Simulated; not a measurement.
ZrS:

```
Zr S
1.0
     0.00000    2.62500    2.62500
     2.62500    0.00000    2.62500
     2.62500    2.62500    0.00000
Zr S
1 1
Cartesian
  0.0000 0.0000 0.0000
  2.6250 2.6250 2.6250
```

* Program: an electronic-structure code
* Task: relaxation of cell and atoms
* Functional: RPBE
* Dispersion: D3(BJ)
* Potentials or basis: built-in PAW
* Cutoff: 420 eV (not typed: the program's choice for these potentials)
* k mesh: 9 × 9 × 9
* Occupations: fermi-dirac, width 0.05 eV
* Spin: no spin polarisation

At the start: volume 18.09 Å³/atom.

Q: How do energy, volume and symmetry change on relaxing?

A: It ends after 6 steps and the volume is 14.79 Å³/atom (-18.2 %); space group Fm-3m (No. 225, to 0.05 Å).

The path:
| step | energy change (eV) | largest force (eV/Å) | volume (Å³) |
| --- | --- | --- | --- |
| 1 | 0.0000 | 0.0000 | 36.18 |
| 2 | -0.6455 | 0.0000 | 31.14 |
| 3 | -0.6865 | 0.0000 | 28.94 |
| 4 | -0.6962 | 0.0000 | 29.64 |
| 5 | -0.6963 | 0.0000 | 29.59 |
| 6 | -0.6951 | 0.0000 | 29.59 |

Final structure:
```
Zr S
1.0
     0.00000    2.45490    2.45490
     2.45490    0.00000    2.45490
     2.45490    2.45490    0.00000
Zr S
1 1
Direct
  0.00000 0.00000 0.00000
  0.50000 0.50000 0.50000
```

Caveat: the volume moved by over 15 %; the plane-wave basis is chosen anew once the cell has moved, so the energies of steps on either side of that aren't comparable; the volume moved by -18 % from the deposited cell, more than functionals usually miss; the PAW data sets come from PBE, with cores solved anew for the run's functional, which leaves a small shift of forces and pressure.

The RPBE+D3(BJ) cell relaxation behind this (2 atoms in its input) took 2.2 s (wall time) on 2 threads of Intel Xeon 6975P-C (Granite Rapids), with a peak memory of 0.35 GiB. The command was `dft run input.yaml --threads 2 --pin off --max-ram 5632MiB --backend cpu --events-out ev --progress --plain --runs-dir out`. The host was shared, and the program was a development build.
